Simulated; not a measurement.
# Property card for ZrSnTe

Method: DFT PBEsol, scalar-relativistic, plane waves, PAW.

Plane waves to 420 eV, a k mesh through Γ of 10×10×4 on the computed 6-atom cell and Gaussian smearing (0.10 eV); no spin polarisation.

The structure is relaxed at this level of theory with its symmetry kept. Whether it is the stable form of this composition wasn't checked.

```
Zr Sn Te
1.0
     4.04185    0.00000    0.00000
     0.00000    4.04185    0.00000
     0.00000    0.00000    8.68420
Zr Sn Te
2 2 2
Direct
  0.50000 0.00000 0.26458
  0.00000 0.50000 0.73542
  0.00000 0.00000 0.00000
  0.50000 0.50000 0.00000
  0.50000 0.00000 0.61829
  0.00000 0.50000 0.38171
```

| Item | Value |
| --- | --- |
| Space group | P4/nmm (No. 129) |
| Volume per atom | 159.6 bohr³ |
| Formation energy from the elements' standard states (uncorrected) | -0.761 eV/atom |
| Kohn–Sham band gap | none (metal) |
| Density of states at the Fermi level | 0.57 states/eV per cell |
| Löwdin character within 0.5 eV of the Fermi level | Zr 4d 72 %, Sn 5p 11 %, Te 5p 8 %, unprojected 4 % |
| Bulk modulus | 93 GPa |
| Its pressure derivative | 4.6 |
| Bader charges (e) | Zr (2 in the cell) 1.34, Sn (2 in the cell) -0.46, Te (2 in the cell) -0.88 |

Spin-orbit coupling is left out, which matters for the bands of heavy elements.

Cost: 6 runs of about 6.3 core-minutes in all, on Intel Xeon 6975P-C (Granite Rapids) (shared hosts).